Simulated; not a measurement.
YSi, 4 atoms in the cell. Symmetry: Cmcm, No. 63, orthorhombic system. The conventional cell has a = 4.287 Å, b = 10.568 Å, c = 3.834 Å, α = 90.00°, β = 90.00°, γ = 90.00°. Around Y (site symmetry m2m) lie 7 Si at 2.96 to 3.13 Å. Si (site symmetry m2m) is surrounded by 2 Si at 2.49 Å. The cell is a database's computed one.

```yaml
Program: an electronic-structure code
Task: elastic constants
Functional: PBEsol
Potentials_or_basis: built-in PAW
Cutoff: "420 eV (not typed: the program's choice for these potentials)"
k_mesh: 5 × 5 × 5
Occupations: fermi-dirac, width 0.05 eV
Spin: no spin polarisation
Atoms_under_strain: clamped
```

Potentials or basis: built-in PAW.

Run with:

```console
$ dft run input.yaml --threads 2 --pin off --max-ram 5632MiB --backend cpu --events-out ev --progress --plain --runs-dir out
```

Hardware: 2 threads of AMD EPYC 9R45 96-Core Processor (Zen 5) (shared host).

Problem. Estimate the wall time of this run.

Solution. Wall time 8.1 s on 2 threads of AMD EPYC 9R45 96-Core Processor (Zen 5) (shared host), peak memory 0.48 GiB. Counts: scf iterations 87, plane waves 1711, k points 27, bands 19.
